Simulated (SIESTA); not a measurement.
The system is LaSb.

```
CELL_PARAMETERS angstrom
0.00000 3.24500 3.24500
3.24500 0.00000 3.24500
3.24500 3.24500 0.00000
ATOMIC_POSITIONS crystal
La 0.00000 0.00000 0.00000
Sb 0.50000 0.50000 0.50000
```

Base run:

```yaml
Program: SIESTA 5.4.2
Functional: PBEsol
Potentials_or_basis: PseudoDojo 0.4 standard (PBEsol files)
Basis: DZP (energy shift 0.003 Ry; two zetas on semicore shells)
Grid_cutoff: 800 Ry
Energy_shift: 0.003 Ry
k_mesh: 7 × 7 × 7
Occupations: fermi-dirac, width 0.05 eV
Spin: no spin polarisation
```

Its results: band gap on the k mesh none (metal or under the smearing width); pressure -0.2 GPa.

The run is repeated on the same cell with these changes: functional from PBEsol to LDA; potentials or basis from PseudoDojo 0.4 standard (PBEsol files) to PseudoDojo 0.4 standard (PBE and LDA files). What comes out?

Band gap on the k mesh none (metal or under the smearing width); pressure -1.6 GPa.

Caveats: the basis of atomic orbitals isn't converged, which shifts pressures, moduli and gaps; the potentials were made for another functional, which shifts forces and pressure (some runs).

Not every run made on this cell is shown here.

Wall time of the runs with 2 atoms in the input: LDA band structure, 63 s on one thread of Arm Neoverse V1; PBEsol single point, 98 s on one thread of Intel Xeon Platinum 8259CL (Skylake/Cascade Lake). Launch command: `siesta LaSb.fdf > LaSb.out 2>&1`. This isn't a like-for-like benchmark. The hosts were shared with other jobs.
